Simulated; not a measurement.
## LaI: frozen-core PAW against all-electron methods

```
La I
1.0
     3.92920    0.00000    0.00000
    -1.96460    3.40279    0.00000
     0.00000    0.00000    9.71200
La I
2 2
Direct
  0.00000 0.00000 0.00000
  0.00000 0.00000 0.50000
  0.33333 0.66667 0.25000
  0.66667 0.33333 0.75000
```

Atoms are numbered in the order listed.

The cell is COD entry 4343902, as deposited and not checked against the literature; nothing was relaxed.

Spin–orbit coupling is left out, though it moves levels of the heavy atoms by tenths of an eV or more.

Levels of theory: DFT, PBE, PAW with the program's default frozen-core files, scalar-relativistic; DFT, PBE, all-electron PAW with datasets made for the crystal, scalar-relativistic; DFT, PBE, all-electron LAPW, scalar-relativistic.

For PAW: a Γ-centred 8×8×3 k mesh, Fermi–Dirac smearing of 0.02 eV, cutoff 420 eV, no spin polarisation. The crystal-made all-electron datasets (AE datasets) take a cutoff of 260 eV at this cell. LAPW targets a basis error of 1 meV/atom. The runs share mesh, smearing and spin set-up. Plane-wave (PAW) pressures include the program's estimate of the Pulay term.

Stress and pressure are positive in compression.

Spin–orbit coupling is left out, which moves gradients at and beside heavy atoms by some per cent and at worst by a factor of two.

In a metal, gradients converge slowly with the k mesh: the values move by tens of per cent from one mesh to another, at times in sign, so only the comparison on one mesh counts.

Levels count from the Fermi level.

```csv
quantity,PAW,AE datasets,LAPW
pressure (GPa),1.08,1.10,1.10
stress xx (GPa),1.23,1.24,1.25
stress zz (GPa),0.78,0.82,0.82
highest filled level at L (eV),-1.234,-1.236,-1.236
lowest empty level at L (eV),0.723,0.733,0.733
highest filled level at A (eV),-1.143,-1.144,-1.144
lowest empty level at A (eV),0.902,0.918,0.918
field gradient Vzz at I3 (10²¹ V/m²),13.60,13.56,–
```

PAW's pressure differs from the LAPW value by -0.03 GPa.

Cost: 3 timed runs behind this (inputs of 4 atoms) took 32 to 77 s of wall time each, on one thread (processor not recorded). Launch command: `dft run input.yaml --threads 1 --pin off --max-ram 3072MiB --backend cpu --events-out ev --progress --plain --runs-dir out`. The program was a development build.
